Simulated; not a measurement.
# ZnSeO4 — 67Zn nuclear quadrupole resonance

Cell: a computed structure from the Materials Project (it need not be an observed phase), taken as it stands.

Space group Pnma (No. 62); a = 9.0635, b = 6.7152, c = 4.9156 Å.

| site | Wyckoff | site symmetry | x | y | z |
| --- | --- | --- | --- | --- | --- |
| Zn | 4a | -1 | 0.0000 | 0.0000 | 0.0000 |
| Se | 4c | .m. | 0.8191 | 0.2500 | 0.4709 |
| O9 | 8d | 1 | 0.8750 | 0.0435 | 0.3248 |
| O10 | 4c | .m. | 0.8760 | 0.2500 | 0.7921 |
| O12 | 4c | .m. | 0.8654 | 0.7500 | 0.9337 |

One atom of each set is listed.

Computed with an electronic-structure code: DFT, PBE, plane waves and PAW, scalar-relativistic, 420 eV cutoff, Γ-centred 3×3×4 k-points, Fermi–Dirac smearing 0.02 eV.

67Zn: I = 5/2, Q = 122.0 mb (year-2017 value). Static lattice, zero field.

(1) At which frequencies do the 67Zn NQR lines lie?

Results:

(1) For I = 5/2 and η = 0 the lines are 3|C_Q|/20 and twice that; η pulls their ratio below 2. At large η the states mix, and weaker lines appear at sums of the main ones; lines under 5 % of the strongest are left out.

| site | atoms | V_zz (10²¹ V/m²) | C_Q (MHz) | η | line frequencies (MHz) |
| --- | --- | --- | --- | --- | --- |
| Zn | 4 | 6.09 | 18.0 | 0.90 | 4.45, 4.83, 9.28 |

At this cell the PBE pressure is 6 GPa, so with PBE the cell would grow if it were relaxed. The entry's cell may itself be off. The largest force is 0.4 eV/Å, so the atoms aren't at the calculated equilibrium and relaxing them would move these values.

The run behind this (24 atoms in its input) took 53 s (wall time) on one thread of Arm Neoverse V1. Command: `dft run input.yaml --threads 1 --pin off --max-ram 2560MiB --backend cpu --events-out ev --progress --plain --runs-dir out`. The host was shared, and the program was a development build.
